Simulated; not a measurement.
Relax this structure to zero stress and force, keeping its symmetry:

```
CELL_PARAMETERS angstrom
3.84141 0.00000 0.00000
0.00000 3.86272 0.00000
-1.81894 0.00000 6.52896
ATOMIC_POSITIONS crystal
Ta 0.64953 0.00000 0.79131
Ta 0.35047 0.00000 0.20869
O 0.66212 0.50000 0.79833
O 0.33788 0.50000 0.20167
O 0.18976 0.00000 0.87062
O 0.81024 0.00000 0.12938
O 0.50000 0.00000 0.50000
```

All numbers below come from an electronic-structure code, DFT PBE, scalar-relativistic, plane waves, PAW.

Plane waves to 420 eV, a k mesh through Γ of 8×8×4 on the computed 7-atom cell and Gaussian smearing (0.02 eV); no spin polarisation.

Task: What does it relax to?

Result: The volume increases by 0.26 Å³/atom to 14.10 Å³/atom, and the energy falls by 3.6 meV/atom. Final structure:
```
CELL_PARAMETERS angstrom
3.86611 0.00000 -0.02877
0.00000 3.88604 0.00000
-1.87953 0.00000 6.58426
ATOMIC_POSITIONS crystal
Ta 0.64567 0.00000 0.79106
Ta 0.35433 0.00000 0.20894
O 0.64879 0.50000 0.79669
O 0.35121 0.50000 0.20331
O 0.18517 0.00000 0.87001
O 0.81483 0.00000 0.12999
O 0.50000 0.00000 0.50000
```

Spin–orbit coupling is left out, which can shift energies with elements as heavy as these.

Run time: a run of the PBE cell relaxation behind this (7 atoms in its input) took 5.7 min of wall time on 2 threads of Intel Xeon at 2.5 GHz (Skylake/Cascade Lake), with a peak memory of 0.57 GiB. The host was shared with other jobs. The program was a development build.
